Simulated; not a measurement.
## AlRh (Pm-3m): total moment held at 0.2 μB

Method: DFT, r2SCAN, all-electron PAW with datasets made for the crystal, scalar-relativistic.

Command: `dft run input.yaml --threads 1 --pin off --max-ram 3072MiB --backend cpu --events-out ev --progress --plain --runs-dir out`

```yaml
crystal:
  lattice:
    - [2.97732247, 0.0, 0.0]
    - [0.0, 2.97732247, 0.0]
    - [0.0, 0.0, 2.97732247]
  atoms:
    - { symbol: Al, position: [0.0, 0.0, 0.0] }
    - { symbol: Rh, position: [0.5, 0.5, 0.5], spin: 0.2 }
magnetization:
  spin_polarized: true
  initial_magnetization: 0.2
  spin_locking: { lock_magnetization: hard }
kpoints:
  mp_grid: { grid: [11, 11, 11] }
scf:
  occupations: { method: fermi_dirac, width: 0.03 }
  lower_state_search: "off"
hamiltonian:
  xc: r2scan
  pseudopotentials: { kind: all_electron, datasets: crystal }
output:
  forces: true
  stress: true
  eigenvalues: false
```

The program prints:

```
Warning: This run holds its total moment fixed (magnetization.spin_locking.lock_magnetization: hard) and mixes its density by anderson or broyden (scf.mixing.algorithm, typed or taken by auto). Slabs with a fixed moment have converged under broyden above another state at the same moment, at the default mixing steps and at smaller ones, and under scf.lower_state_search: standard, light or off a sta …
settings of this run that can trade accuracy for cost: output.eigenvalues: false. Do not mix this run's numbers with those of runs without the same settings; the input reference describes each key
hamiltonian.pseudopotentials.datasets: crystal makes datasets for this crystal and solves the spheres of its atoms anew in each pass: cutoff 280.0 eV, the density's 1960.0 eV; for an error of 0.50 meV an atom under PBE, 1.0 meV for the cell; an energy difference from a run of another recipe may be off by several times the error for the cell, under r2SCAN by more, where some 0.1 meV an atom stays a …
Engine: dft
Pseudopotentials: kind: all_electron
Pseudopotential: Al, paw, valence charge 11, recommended cutoff 280 eV (normal), crystal/all_electron/r2scan/scalar/gaussian/Al, Koelling and Harmon's equation, gaussian nucleus
Pseudopotential: Rh, paw, valence charge 17, recommended cutoff 280 eV (normal), crystal/all_electron/r2scan/scalar/gaussian/Rh, Koelling and Harmon's equation, gaussian nucleus
Functional definition: r2SCAN
  parameter k0 = 0.174
  parameter k1 = 0.065
  parameter a1 = 4.9479
  exchange = r2scan_x(k0 = k0, k1 = k1, a1 = a1)
  correlation = r2scan_c
Crystal: 2 atoms, lattice volume = 26.392 Å³
Basis set: ecut = 280 eV, 257 PW (Γ), exchange–correlation on 72×72×72 points (27 copies of the dense FFT grid, shifted against one another)
Bands: 19, of which v1, the nominal top of the filled ones, is band 14 counted from 1 (13 counted from 0)
Symmetry: 48 space group operations
Space group: Pm-3m (ITA 221), of the structure as read, at distance tolerance 3.0e-5 Å
Magnetic group: BNS 221.92 (UNI 1594), of the structure as read, at distance tolerance 3.0e-5 Å
k-points: 56 of 1331
Non-local potential: Al, projectors of the file, l = 0: 3, l = 1: 3
Non-local potential: Rh, projectors of the file, l = 0: 2, l = 1: 2, l = 2: 2
PAW form: soft (Blöchl's): semilocal exchange-correlation on the pseudo side does not see the compensation charge
PAW one-centre angular grid: Al, 302 points (default); XC on its mesh's 1961 points in the sphere
PAW one-centre angular grid: Rh, 590 points (default); XC on its mesh's 1877 points in the sphere
Initial density: superposition of atomic densities (chi_scale 0.1, normalization cell)
Starting moments: Σ|m| = 0.2 μB on 1 of 2 sites
Initial wavefunctions: pseudopotential atomic-orbital guess
Functional: x = r2scan, c = r2scan; τ floored in thin density (d = 2e-4 eV/Å³)
iter 1 solved again at ethr=6.68e-3 eV; its pass at ethr=1.00e-1 eV (dr2=1.87e0 eV) is discarded
SCF iter   1: F=—  HF=-136819.112821 eV  |F-HF|=—  |Δ(HF+E_count)|=         —  Δρ=4.80e-2 (↑4.80e-2 ↓4.74e-2)  dr2=2.42e0  dr2_τ=3.81e-3  dr2_m=1.34e-3  M=0.200 μB ∫|m|=0.200 μB  β_m=1.20  ethr=6.68e-3  ⟨swp⟩=2.7  Hψ=11160  notcnv=0
preconditioner: auto → none  [insulator: Δε(μ)=0.089 eV  Ē_g=10.826 eV  σ=0.030 eV  W_gap=0.58  n_scr=6 (ndim 8)  ℏωp=25.0 eV  f_vac=0.000  D(μ)=0.74/eV (n_scr^D=6)  ε∞_Penn≈6.3]
iter 2 solved again at ethr=6.09e-4 eV; its pass at ethr=6.68e-3 eV (dr2=1.70e-1 eV) is discarded
SCF iter   2: F=—  HF=-136818.745633 eV  |F-HF|=—  |Δ(HF+E_count)|=   3.67e-1  Δρ=1.20e-2 (↑1.18e-2 ↓1.20e-2)  dr2=1.73e-1  dr2_τ=2.29e-3  dr2_m=2.20e-5  M=0.200 μB ∫|m|=0.200 μB  β_m=1.20  ethr=6.09e-4  ⟨swp⟩=2.1  Hψ=9157  notcnv=0  defer=2  κ⁻¹=1.0e0(r=1)
SCF iter   3: F=—  HF=-136818.723626 eV  |F-HF|=—  |Δ(HF+E_count)|=   2.20e-2  Δρ=9.45e-3 (↑9.45e-3 ↓9.28e-3)  dr2=6.96e-2  dr2_τ=1.16e-4  dr2_m=7.53e-6  M=0.200 μB ∫|m|=0.200 μB  β_m=1.20  ethr=6.09e-4  ⟨swp⟩=2.3  Hψ=4292  notcnv=0  κ⁻¹=6.6e-2(r=2)
SCF iter   4: F=—  HF=-136818.730945 eV  |F-HF|=—  |Δ(HF+E_count)|=   7.32e-3  Δρ=1.35e-3 (↑9.94e-4 ↓1.35e-3)  dr2=6.52e-4  dr2_τ=2.46e-5  dr2_m=2.16e-5  M=0.200 μB ∫|m|=0.201 μB  β_m=1.20  ethr=2.48e-4  ⟨swp⟩=2.2  Hψ=5528  notcnv=0  defer=4  κ⁻¹=1.7e-3(r=3)
SCF iter   5: F=—  HF=-136818.734373 eV  |F-HF|=—  |Δ(HF+E_count)|=   3.43e-3  Δρ=8.76e-4 (↑7.67e-4 ↓8.76e-4)  dr2=5.22e-4  dr2_τ=5.97e-6  dr2_m=8.75e-6  M=0.200 μB ∫|m|=0.201 μB  β_m=1.20  ethr=2.33e-6  ⟨swp⟩=2.3  Hψ=10720  notcnv=0  κ⁻¹=1.7e-3(r=3)
SCF iter   6: F=—  HF=-136818.734230 eV  |F-HF|=—  |Δ(HF+E_count)|=   1.43e-4  Δρ=2.90e-4 (↑2.57e-4 ↓2.90e-4)  dr2=3.00e-5  dr2_τ=1.24e-7  dr2_m=1.99e-6  M=0.200 μB ∫|m|=0.201 μB  β_m=1.20  ethr=1.87e-6  ⟨swp⟩=2.0  Hψ=3707  notcnv=0  κ⁻¹=6.3e-5(r=4)
SCF iter   7: F=—  HF=-136818.734213 eV  |F-HF|=—  |Δ(HF+E_count)|=   1.63e-5  Δρ=1.01e-4 (↑9.82e-5 ↓1.01e-4)  dr2=6.56e-6  dr2_τ=1.09e-8  dr2_m=5.44e-9  M=0.200 μB ∫|m|=0.201 μB  β_m=1.20  ethr=1.07e-7  ⟨swp⟩=3.0  Hψ=5460  notcnv=0  κ⁻¹=6.3e-5(r=4)
SCF iter   8: F=—  HF=-136818.734209 eV  |F-HF|=—  |Δ(HF+E_count)|=   4.13e-6  Δρ=7.15e-5 (↑6.93e-5 ↓7.15e-5)  dr2=3.41e-6  dr2_τ=6.18e-10  dr2_m=5.39e-8  M=0.200 μB ∫|m|=0.202 μB  β_m=1.20  ethr=2.34e-8  ⟨swp⟩=2.1  Hψ=3719  notcnv=0  κ⁻¹=8.9e-7(r=5)
SCF iter   9: F=—  HF=-136818.734205 eV  |F-HF|=—  |Δ(HF+E_count)|=   4.39e-6  Δρ=2.50e-5 (↑2.50e-5 ↓2.30e-5)  dr2=4.26e-7  dr2_τ=8.01e-10  dr2_m=2.46e-8  M=0.200 μB ∫|m|=0.202 μB  β_m=1.20  ethr=1.22e-8  ⟨swp⟩=3.0  Hψ=4189  notcnv=0  κ⁻¹=2.3e-7(r=6)
SCF iter  10: F=—  HF=-136818.734206 eV  |F-HF|=—  |Δ(HF+E_count)|=   8.77e-7  Δρ=1.01e-5 (↑8.02e-6 ↓1.01e-5)  dr2=5.01e-8  dr2_τ=1.43e-10  dr2_m=2.01e-9  M=0.200 μB ∫|m|=0.202 μB  β_m=1.20  ethr=1.52e-9  ⟨swp⟩=3.3  Hψ=4445  notcnv=0  κ⁻¹=1.7e-8(r=7)
SCF iter  11: F=—  HF=-136818.734206 eV  |F-HF|=—  |Δ(HF+E_count)|=   3.86e-7  Δρ=4.56e-6 (↑4.27e-6 ↓4.56e-6)  dr2=7.48e-9  dr2_τ=3.42e-11  dr2_m=7.76e-10  M=0.200 μB ∫|m|=0.202 μB  β_m=1.20  ethr=1.79e-10  ⟨swp⟩=3.1  Hψ=4949  notcnv=0  κ⁻¹=4.7e-9(r=8)
SCF iter  12: F=—  HF=-136818.734206 eV  |F-HF|=—  |Δ(HF+E_count)|=   5.11e-8  Δρ=2.39e-6 (↑2.39e-6 ↓2.12e-6)  dr2=6.78e-10  dr2_τ=1.00e-11  dr2_m=8.22e-10  M=0.200 μB ∫|m|=0.202 μB  β_m=1.20  ethr=2.67e-11  ⟨swp⟩=3.0  Hψ=4903  notcnv=0  κ⁻¹=8.7e-9(r=8)
SCF iter  13: F=-136818.734206 eV  HF=-136818.734206 eV  |F-HF|=9.31e-10  |Δ(HF+E_count)|=  1.16e-10  Δρ=9.43e-7 (↑9.43e-7 ↓8.29e-7)  dr2=5.86e-10  dr2_τ=1.32e-12  dr2_m=2.44e-11  M=0.200 μB ∫|m|=0.202 μB  ethr=2.42e-12  ⟨swp⟩=3.0  Hψ=5231  notcnv=0
SCF 1 converged in 13 iterations: F = -136818.734207 eV  dr2 = 5.86e-10
  greatest PAW one-centre occupation: 1.005 electrons in one spin orbital (limit 2), on the Al atom at site 0 (counted from 0), in its partial waves of l = 1
this state was not tested for a lower state beside it, because the mixer in use, unlike msr1, does not test its closes by its own steps (another_mixer; see scf.mixing.algorithm and scf.lower_state_search)
SCF converged after 13 iterations
Magnetization: 0.2000 μB (14.1000 up, 13.9000 down)
Absolute magnetization: 0.2018 μB (∫|ρ↑−ρ↓|)
Spin contamination: -0.0007 ħ² per cell (⟨S²⟩ above its minimum at these occupations)
Per-site moments (μB) at R_I (Å): [(0.009097422560119722, 1.0636052188897709), (0.17371780330237765, 1.0636052188897709)]
Free energy (F): -136818.734207 eV
Harris-Foulkes:  -136818.734207 eV  (|F-HF|=9.31e-10)
Internal energy: -136818.731036 eV  (E = F + TS)
E sigma→0 (E₀):  -136818.732622 eV
Entropy (-TS):   -0.003171 eV (-1.585 meV/atom)
Past the cutoff: the bands carry plane waves up to 2.50 times it, of which those up to 1.5 times it add -0.000617 eV an atom, each by itself; the spheres take 0.000672 eV an atom off the energy for waves past 2.50 times it
Past the cutoffs: a stress includes 0.0052 GPa for waves and charges beyond them, in addition to the slope of what the spheres take
In the spheres:  the bands' charges fall short by 1.7e-6 e at most (sound up to 1e-3)
Fermi energy:    19.192561 (↑ 19.527818, ↓ 18.857304) eV
--- Per-component energies (eV) ---
  E_band       = -575.703295
  E_kinetic    = 243.048048
  E_local      = -1629.330234  (includes V_loc(G=0)·N_el)
  E_nonlocal   = -966.214395
  E_hartree    = 894.259430
  E_xc         = -90.094120
  E_vxc        = -133.771110  (∫ρ·V_xc dr)
  E_paw        = -138842.821670  (= ΣΔE_a)
  E_vpaw       = -6998.875587  (= ΣTr[D̂ρ^β])
  E_vtau       = 10.121200  (kinetic-family band-sum trace: ∫τ·v_τ [+ j·A + Jᵃ·Aᵃ] dr)
  E_ewald      = -3538.379223
  E_smearing   = -0.003171  (= −TS)
  E_closure    = 7110.801129  (closes the sum)
  Σ components = -136818.734207   (vs F -136818.734207, Δ=0.00e0)
  The terms above E_closure are by the made datasets' own strengths, without shells solved beside the bands.
--- Forces (eV/Å), atoms counted from 1 ---
  atom   1  Al    -0.00000000     0.00000000     0.00000000
  atom   2  Rh    -0.00000000     0.00000000    -0.00000000
  max |Σ_I F_I| component: 2.99e-29 eV/Å
--- Stress (GPa, compression-positive) ---
        0.768837      -0.000000       0.000000
       -0.000000       0.768837       0.000000
        0.000000       0.000000       0.768837
  P = ⅓ Tr σ = 0.7688 GPa (7.688 kbar)
settings of this run that can trade accuracy for cost: output.eigenvalues: false. Do not mix this run's numbers with those of runs without the same settings; the input reference describes each key
```

Site moments (μB): Al1 0.01, Rh2 0.17. Cell moment 0.20 μB.

The magnetic group in the log treats spin as a scalar label, without spin–orbit coupling.

The runs typed with the search for lower states off end where their start leads. r²SCAN is known to give itinerant transition metals moments and polarisation energies that are too large. None of this fixes the real material's magnetic order: only patterns that fit the cell were computed, at zero temperature, with a functional that can overstate moments.

It took 22 s on 1 thread of Arm Neoverse V1, with other jobs on the host, peak memory 0.65 GiB.
